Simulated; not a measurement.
# A plane-wave run on SrP$_{3}$

Input file of the program:

```yaml
crystal:
  lattice:
    - [4.651481, 3.685183, 0.0]
    - [4.651481, -3.685183, 0.0]
    - [2.28992, 0.0, -5.279044]
  atoms:
    - { symbol: P, position: [0.0105, 0.0105, 0.6906] }
    - { symbol: P, position: [0.9895, 0.9895, 0.3094] }
    - { symbol: Sr, position: [0.3382, 0.3382, 0.8523] }
    - { symbol: Sr, position: [0.6618, 0.6618, 0.1477] }
    - { symbol: P, position: [0.3964, 0.8844, 0.6795] }
    - { symbol: P, position: [0.1156, 0.6036, 0.3205] }
    - { symbol: P, position: [0.6036, 0.1156, 0.3205] }
    - { symbol: P, position: [0.8844, 0.3964, 0.6795] }
  symmetry: { tolerance: 0.0003 }
kpoints:
  mp_grid: { grid: [5, 5, 6], shift: [0, 0, 0] }
  band_path:
    path:
      - [0.0, 0.0, 0.0]
      - [0.43644511, -0.43644511, 0.0]
      - [-0.43644511, -0.56355489, 0.0]
      - [-0.5, -0.5, 0.0]
      - [0.0, 0.0, 0.0]
      - [-0.5, -0.5, -0.5]
      - [-0.31649335, -0.68350665, -0.5]
      - [0.31649335, -0.31649335, -0.5]
      - [0.0, 0.0, -0.5]
      - [0.0, 0.0, 0.0]
      - [0.0, -0.5, -0.5]
    npoints: 6
magnetization:
  spin_polarized: false
scf:
  occupations: { method: fermi_dirac }
  lower_state_search: "off"
  max_iter: 200
hamiltonian:
  pseudopotentials: { kind: paw }
  xc: r2scan
basis:
  ecutwfc: 500
  fft_grid_basis: typed
output:
  forces: true
  stress: true
  eigenvalues: true
  bader: true
  populations: true
  elf: true
  write_potential: true
  volumetric_format: npy
  dos:
    e_range: [-12, 8]
    de: 0.05
    projected: { site_lists: { P: [P], Sr: [Sr] } }
checkpoint:
  read: saved_state
```

The saved state is an earlier solution for the same cell, perhaps on another mesh. 

Excerpt of what it printed:

```
SCF iter   1: F=-11671.4403 eV  Δρ=5.82e-4  dr2=5.29e-4  dr2_τ=3.55e-4
SCF iter   2: F=-11671.4405 eV  Δρ=3.25e-4  dr2=1.76e-4  dr2_τ=4.00e-5
SCF iter   3: F=-11671.4406 eV  Δρ=4.88e-5  dr2=6.38e-6  dr2_τ=2.67e-7
SCF iter   4: F=-11671.4405 eV  Δρ=1.47e-5  dr2=5.35e-7  dr2_τ=8.40e-8
SCF iter   5: F=-11671.4405 eV  Δρ=3.47e-6  dr2=3.44e-8  dr2_τ=2.06e-9
Free energy (F): -11671.4405 eV
Harris-Foulkes:  -11671.4405 eV  (|F-HF|=4.48e-9)
Internal energy: -11671.4321 eV  (E = F + TS)
E sigma→0 (E₀):  -11671.4363 eV
Entropy (-TS):   -0.0084 eV (-1.045 meV/atom)
Fermi energy:    8.3057 eV
--- Per-component energies (eV) ---
  E_band       = -174.6621
  E_kinetic    = 911.5100
  E_local      = -1617.0475  (includes V_loc(G=0)·N_el)
  E_nonlocal   = 600.5373
  E_hartree    = 385.5342
  E_xc         = -678.7311
  E_vxc        = -747.3486  (∫ρ·V_xc dr)
  E_paw        = -8885.5576  (= ΣΔE_a)
  E_vpaw       = -129.8008  (= ΣTr[D̂ρ^β])
  E_aug_tail   = 0.0000  (compensation charges beyond the density's cutoff)
  E_vtau       = 36.4181  (kinetic-family band-sum trace: ∫τ·v_τ [+ j·A + Jᵃ·Aᵃ] dr)
  E_ewald      = -2386.8402
  E_core_change = -0.8371  (= ΣΔE_core)
  E_smearing   = -0.0084  (= −TS)
--- Forces (eV/Å), atoms counted from 1 ---
  atom   1  P      0.2808     0.0000     0.1049
  atom   2  P     -0.2808     0.0000    -0.1049
  atom   3  Sr    -0.0794     0.0000     0.0314
  atom   4  Sr     0.0794     0.0000    -0.0314
  atom   5  P     -0.0387    -0.3115     0.1339
  atom   6  P      0.0387    -0.3115    -0.1339
  atom   7  P      0.0387     0.3115    -0.1339
  atom   8  P     -0.0387     0.3115     0.1339
--- Stress (GPa, compression-positive) ---
       -1.8816       0.0000      -0.1369
        0.0000      -2.2114       0.0000
       -0.1369       0.0000      -0.9656
  P = ⅓ Tr σ = -1.6862 GPa (-16.862 kbar)
--- Löwdin populations: 8 sites ---
  site symbol       q [e]
     0      P      5.0266
     1      P      5.0266
     2     Sr      8.3969
     3     Sr      8.3969
     4      P      5.5699
     5      P      5.5699
     6      P      5.5699
     7      P      5.5699
  spilling = 0.0175 (of n_electrons = 50.0000)
--- Bader charges: 8 sites ---
  site symbol  charge [e]  shift [e]
     0      P     -0.2005     0.0023
     1      P     -0.2005     0.0023
     2     Sr      1.4626     0.0000
     3     Sr      1.4626     0.0000
     4      P     -0.6310     0.0011
     5      P     -0.6310     0.0011
     6      P     -0.6311     0.0011
     7      P     -0.6311     0.0011
```

Origin: a database entry at a rescaled volume.

Cost: the run behind this (8 atoms in its input) took 2.4 min on one thread (processor not recorded). The program was a development build.
